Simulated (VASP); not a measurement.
Runs of VASP 6.6.1 on LiHg. The structure is cubic, space group Pm-3m (No. 221). The conventional cell has a = 3.287 Å, b = 3.287 Å, c = 3.287 Å, α = 90.00°, β = 90.00°, γ = 90.00°. Around Hg (site symmetry m-3m) lie 8 Li at 2.85 Å. Around Li (site symmetry m-3m) lie 8 Hg at 2.85 Å. 

| level | potentials or basis | gap on the mesh (eV) | pressure (GPa) | relaxed volume (Å³/atom) |
| --- | --- | --- | --- | --- |
| BLYP | VASP PAW PBE potentials, release 64 (Hg, Li_sv) | none | 0.0 | 20.61 |
| RPBE | VASP PAW PBE potentials, release 64 (Hg, Li_sv) | none | 0.0 | 20.01 |
| optB88-vdW | VASP PAW PBE potentials, release 64 (Hg, Li_sv) | none | 0.0 | (b) |
| vdW-DF-cx | VASP PAW PBE potentials, release 64 (Hg, Li_sv) | none | 0.1 | 17.89 |
| AM05 | VASP PAW PBE potentials, release 64 (Hg, Li_sv) | none | -0.1 | - |
| LDA | VASP PAW LDA potentials, release 64 (Hg, Li_sv) | none | 0.0 | 16.46 |
| revPBE | VASP PAW PBE potentials, release 64 (Hg, Li_sv) | none | 0.1 | (a) |
| rev-vdW-DF2 | VASP PAW PBE potentials, release 64 (Hg, Li_sv) | none | -0.1 | 18.27 |

Alike in all rows: task relaxation of cell and atoms; no spin polarisation; cell relaxed; k mesh 8 × 8 × 8; cutoff (eV) 600; smearing fermi-dirac 0.05 eV.

Question: Fill in the values left out.

Answer: (a) 19.76; (b) 18.59.

Caveats: the cutoff is under 1.25 times the usual one of these potentials, so pressure, stress and relaxed cells hold a basis-set (Pulay) error; the PAW data sets were made with another functional, which shifts forces and pressure a little (some runs); the volume moved by over 15 % at a fixed basis, so the end points are rough (some runs); the relaxation stopped at its first step, so nothing moved (some runs).

A k mesh can miss the band edges, and the runs leave out spin-orbit coupling on Hg.

A gap of «none» marks a metal or a gap under the smearing width.

Wall-clock times with 2 atoms in the input: AM05 cell relaxation, 31 s; LDA cell relaxation, 84 s; RPBE cell relaxation, 88 s; BLYP cell relaxation, 1.9 min; optB88-vdW cell relaxation, 2.7 min; vdW-DF-cx cell relaxation, 2.8 min; rev-vdW-DF2 cell relaxation, 3.1 min. They ran on one MPI rank of Intel Xeon Platinum 8375C (Ice Lake). Launch command: `mpirun -np 1 vasp_std > vasp.out`. The times give a sense of scale, and aren't a controlled comparison. The hosts were shared with other jobs.
